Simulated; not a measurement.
LiNbZnO4: do the settings matter for the field gradients?

Cell: a structure deposited in the COD, atoms as given.

Space group P4_322 (No. 95); a = 6.0804, c = 8.3988 Å.

```csv
site,Wyckoff,site symmetry,x,y,z
Li,4a,.2.,0.2254,0.0000,0.2500
Nb,4b,.2.,0.5000,0.2156,0.0000
Zn,4c,..2,0.2619,0.2619,0.6250
O13,8d,1,0.2637,0.0186,0.9951
O21,8d,1,0.2679,0.4794,0.0172
```

One atom of each set is listed.

Reference run. Method: Kohn–Sham DFT, PBE, plane waves and PAW, scalar-relativistic, 420 eV cutoff, Γ-centred 4×4×3 k-points, Fermi–Dirac smearing 0.02 eV.

Problem. The input is changed as follows: `scf.occupations`: {method: fermi_dirac, width: 0.02} → {method: fixed}; `scf.max_iter`: not typed → 75. What happens to V_zz (10²¹ V/m²) and η?

Solution. 

```
site  V_zz reference  η reference  V_zz changed  η changed
  Li           0.064         0.55         0.064       0.55
  Nb            1.79         0.65          1.79       0.65
  Zn            1.09         0.31          1.09       0.31
 O13            4.22         0.64          4.22       0.64
 O21            4.04         0.25          4.04       0.25
```

All printed values agree. The gap of 3.0 eV is far wider than the smearing, so the levels stay full or empty whatever the smearing's form; with a small gap this would fail. SCF iterations: 9 and 9. The changed input holds fixed occupations, which suit only a cell with a gap, which doesn't reach the result here.

On the reference run: At this cell the principal stresses reach 5 GPa in size with PBE, which can matter for small gradients. The largest force is 0.5 eV/Å, so the atoms aren't at the calculated equilibrium and relaxing them would move these values. Without spin–orbit coupling (the program notes it for Nb) the gradients can shift by some per cent, and by up to a factor of two, as the program warns. With these PAW files V_zz is typically within 2 to 3 % of all-electron values, but misses above 10 % occur on Li.

Run times: of two timed runs behind this (inputs of 28 atoms), the shorter took 40 s of wall time and the longer 53 s, on one thread of Intel Xeon 6975P-C (Granite Rapids). Launch command: `dft run input.yaml --threads 1 --pin off --max-ram 3072MiB --backend cpu --events-out ev --progress --plain --runs-dir out`. The hosts were shared with other jobs. The program was a development build.
